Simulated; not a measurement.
A sound run on Lu (R-3m), no spin polarisation (DFT, PBE, PAW with the program's default frozen-core files, scalar-relativistic):

```yaml
crystal:
  lattice:
    - [1.7407333994, 1.0050128967, 8.4851473122]
    - [-1.7407333994, 1.0050128967, 8.4851473122]
    - [0.0, -2.0100257934, 8.4851473122]
  atoms:
    - { symbol: Lu, position: [0.0, 0.0, 0.0] }
    - { symbol: Lu, position: [0.77830861, 0.77830861, 0.77830861] }
    - { symbol: Lu, position: [0.22169139, 0.22169139, 0.22169139] }
kpoints:
  mp_grid: { grid: [10, 10, 10] }
scf:
  occupations: { method: fermi_dirac, width: 0.05 }
  lower_state_search: "off"
hamiltonian:
  xc: pbe
  pseudopotentials: { kind: paw }
output:
  forces: true
  stress: true
  eigenvalues: true
```

It converged in 9 iterations. The run has no spin polarisation. Pressure -1.04 GPa.

The input is then changed, output keys apart:

```diff
+  mixing: { preconditioner: kerker_dos }
```

Q: What happens?

A: Self-consistency was reached. Free energy -44197.2429 eV against -44197.2429 eV, cell moment 0.00 μB, pressure -1.04 GPa. The change did no harm here: the energy is that of the sound run to 1 meV per atom.
```
basis.fft_grid_basis auto: the FFT boxes are laid along the combinations [[1, 0, -1], [0, 1, -1], [0, 0, 1]] of the cell's own vectors, 3.481, 3.481 and 8.720 Å long. The dense box has 24×24×60 points. Along the cell's own vectors, as sized, it would have 60×60×60, 6.25 times as many. Of the 12 symmetry operations that the crystal satisfies within crystal.symmetry.tolerance (time reversal apart; o …
Engine: dft
Pseudopotentials: kind: paw
Pseudopotential: Lu, paw, valence charge 25, recommended cutoff 420 eV (normal), Lu.paw
Functional definition: PBE
  parameter kappa = 0.804
  parameter beta = 0.06672455060314922
  exchange = pbe_x(kappa = kappa, mu = beta*pi^2/3)
  correlation = pbe_c(beta = beta)
Crystal: 3 atoms, lattice volume = 89.067 Å³
Basis set: ecut = 420 eV, 1733 PW (Γ), FFT grids on a1−a3, a2−a3, a3, exchange–correlation on 48×48×120 points (8 copies of the dense FFT grid, shifted against one another)
Bands: 45, of which v1, the nominal top of the filled ones, is band 38 counted from 1 (37 counted from 0)
Symmetry: 12 space group operations
Space group: R-3m (ITA 166), of the structure as read, at distance tolerance 4.5e-5 Å
k-points: 116 of 1000
[...]
--- Forces (eV/Å), atoms counted from 1 ---
  atom   1  Lu     0.00000000     0.00000000     0.00000000
  atom   2  Lu     0.00000000     0.00000000    -0.00413692
  atom   3  Lu     0.00000000    -0.00000000     0.00413692
  max |Σ_I F_I| component: 8.67e-19 eV/Å
--- Stress (GPa, compression-positive) ---
       -0.556033       0.000000       0.000000
        0.000000      -0.556033       0.000000
        0.000000       0.000000      -2.006920
  P = ⅓ Tr σ = -1.0397 GPa (-10.397 kbar)
--- Band table (eV; the first three rows and the last of 116) ---
  k-point 0: bands = ["-42.7873", "-42.7400", "-42.7270", "-13.5802", "-13.5645", "-13.3001", "-13.3001", "-13.2570", "-13.2570", "-13.2158", "-13.2158", "-13.2152", "7.4446", "8.3949", "8.4236", "8.4425", "8.4425", "8.4503", "8.4516", "8.4570", "8.4570", "8.4865", "8.4906", "8.4906", "8.4978", "8.4998", "8.5057", "8.5057", "8.5219", "8.5219", "8.5422", "8.5422", "8.5554", "8.5570", "9.8844", "9.9 …
  k-point 1: bands = ["-42.7855", "-42.7382", "-42.7256", "-13.5815", "-13.5526", "-13.3300", "-13.3090", "-13.2852", "-13.2663", "-13.2508", "-13.2215", "-13.2207", "7.6868", "8.4003", "8.4262", "8.4413", "8.4449", "8.4521", "8.4562", "8.4569", "8.4578", "8.4886", "8.4892", "8.4893", "8.4957", "8.4996", "8.5030", "8.5067", "8.5191", "8.5216", "8.5372", "8.5406", "8.5488", "8.5506", "10.0008", "10 …
  k-point 2: bands = ["-42.7807", "-42.7334", "-42.7222", "-13.5764", "-13.5446", "-13.4061", "-13.3464", "-13.3372", "-13.3320", "-13.2903", "-13.2370", "-13.2370", "8.3679", "8.4150", "8.4304", "8.4419", "8.4456", "8.4507", "8.4591", "8.4675", "8.4739", "8.4739", "8.4854", "8.4922", "8.4976", "8.4981", "8.5081", "8.5094", "8.5165", "8.5198", "8.5265", "8.5291", "8.5324", "8.5454", "10.4488", "10 …
  k-point 115: bands = ["-42.7868", "-42.7419", "-42.7255", "-13.6850", "-13.3566", "-13.3186", "-13.3041", "-13.3041", "-13.2468", "-13.2468", "-13.2220", "-13.2220", "8.1684", "8.1818", "8.3956", "8.4216", "8.4410", "8.4410", "8.4502", "8.4614", "8.4614", "8.4619", "8.4725", "8.4890", "8.4890", "8.4986", "8.4986", "8.4998", "8.5057", "8.5340", "8.5340", "8.5359", "8.5359", "8.5554", "8.5570", "1 …
```

Run times: of two timed runs behind this (inputs of 3 atoms), the shorter needed 13 s of wall time and the longer 14 s, on 2 threads of Arm Neoverse V2. Launch command: `dft run input.yaml --threads 2 --pin off --max-ram 6144MiB --backend cpu --events-out ev --progress --plain --runs-dir out`. The hosts were shared with other jobs. The program was a development build.
